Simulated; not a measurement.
# K3BrO: the cost of one run

Program: an electronic-structure code. These are calculated values, not measurements.

## Step 1: Starting point

Symmetry: Pm-3m, No. 221, cubic system. Conventional cell: a = 5.190 Å, b = 5.190 Å, c = 5.190 Å, α = 90.00°, β = 90.00°, γ = 90.00°. K (site symmetry 4/mmm) has 2 O at 2.60 Å and 8 K at 3.67 Å and 4 Br at 3.67 Å as nearest neighbours. Br (site symmetry m-3m) has 12 K at 3.67 Å as nearest neighbours. O (site symmetry m-3m) has 6 K at 2.60 Å as nearest neighbours.

As a file:

```cif
data_structure
_symmetry_space_group_name_H-M 'Pm-3m'
_symmetry_Int_Tables_number 221
_cell_length_a 5.1903
_cell_length_b 5.1903
_cell_length_c 5.1903
_cell_angle_alpha 90.000
_cell_angle_beta 90.000
_cell_angle_gamma 90.000
_cell_volume 139.82
loop_
_atom_site_label
_atom_site_type_symbol
_atom_site_symmetry_multiplicity
_atom_site_Wyckoff_symbol
_atom_site_fract_x
_atom_site_fract_y
_atom_site_fract_z
_atom_site_occupancy
K1 K 3 d 0.00000 0.00000 0.50000 1
Br1 Br 1 b 0.50000 0.50000 0.50000 1
O1 O 1 a 0.00000 0.00000 0.00000 1
```

The structure comes from the Materials Project (structure only).

## Step 2: Another functional, on a distorted cell: r2SCAN

The change: strain xx, yy, zz, yz, xz, xy = -3.1, -3.1, -3.1, +0.0, +0.0, +0.0 %.

Contents of input.yaml:

```yaml
crystal:
  lattice:
    - [5.0291063125, 0.0, 0.0]
    - [0.0, 5.0291063125, 0.0]
    - [0.0, 0.0, 5.0291063125]
  atoms:
    - { symbol: K, position: [0.0, 0.0, 0.5] }
    - { symbol: K, position: [0.0, 0.5, 0.0] }
    - { symbol: K, position: [0.5, 0.0, 0.0] }
    - { symbol: Br, position: [0.5, 0.5, 0.5] }
    - { symbol: O, position: [0.0, 0.0, 0.0] }
basis:
  ecutwfc: 500
kpoints:
  mp_grid: { grid: [6, 6, 6] }
hamiltonian:
  xc: r2scan
scf:
  occupations: { method: gaussian, width: 0.02 }
output:
  forces: true
  stress: true
  eigenvalues: true
  populations: true
```

**Question.** How long does this run take on 1 thread of an Arm CPU, shared host, and how much memory does it need?

About 11 s, with a peak of 0.64 GiB.
